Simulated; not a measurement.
Cd₂SeS (P3m1) from a database structure, relaxed with r2SCAN. The symmetry is P3m1 (No. 156, trigonal); conventional cell a = 4.251 Å, c = 6.929 Å, 27.11 Å³ an atom. Around Cd lie 1 S at 2.55 Å and 3 Se at 2.63 Å; around Cd lie 3 S at 2.57 Å and 1 Se at 2.66 Å; around Se lie 4 Cd at 2.63–2.66 Å; around S lie 4 Cd at 2.55–2.57 Å.

The axes x, y and z are those of this cell:
```
CELL_PARAMETERS angstrom
4.25058 0.00000 0.00000
-2.12529 3.68111 0.00000
0.00000 0.00000 6.92932
ATOMIC_POSITIONS crystal
Cd 0.00000 0.00000 0.48932
Cd 0.33333 0.66667 0.01058
Se 0.33333 0.66667 0.62643
S 0.00000 0.00000 0.12167
```

Unstrained: With PBE the gap is 0.746 eV and direct, at Γ. The r2SCAN gap is direct at Γ: 1.216 eV. HSE06 gives a direct gap of 1.695 eV at Γ. Meshes: PBE 12×12×4, r2SCAN 12×12×4, HSE06 6×6×4. Strains are changes of length per length. After each strain the atoms were relaxed again with r2SCAN within the symmetry that the strain leaves, so tilts or polar shifts that break it weren't tested; points keep the names that they have in the unstrained zone. (Simulation; spin polarisation is off.)

Q: Estimate what isotropic -5.29 % on every length does to the gap.

A: PBE: the gap goes from 0.746 to 1.069 eV (+0.323 eV); with r2SCAN the top three valence levels at Γ, grouped 2+1 from the top over 183 meV, become 2+1 over 245 meV. r2SCAN: the gap goes from 1.216 to 1.560 eV (+0.344 eV). HSE06: the gap goes from 1.695 to 2.062 eV (+0.367 eV). The r2SCAN energy rises by 141.4 meV an atom.

The runs are scalar-relativistic, without spin-orbit coupling.

The meshes of the hybrids are coarse, so their gaps aren't converged to the digits shown.

The splittings at Γ are without spin-orbit coupling, which regroups them where it is of like size or larger.

Wall times with 4 atoms in the input: PBE single point (2 runs), 8 to 10 s each; r2SCAN single point (2 runs), 21 to 26 s each; HSE06 single point (2 runs), 2.1 to 3.3 min each. They ran on 4 threads of Arm Neoverse N1 or Arm Neoverse V1. Launch command of the longest: `dft run input.yaml --threads 4 --pin off --max-ram 3686MiB --backend cpu --events-out ev --progress --plain --runs-dir out`. The times give a sense of scale, and aren't a controlled comparison. The hosts were shared, so the times are rough. The program was a development build.
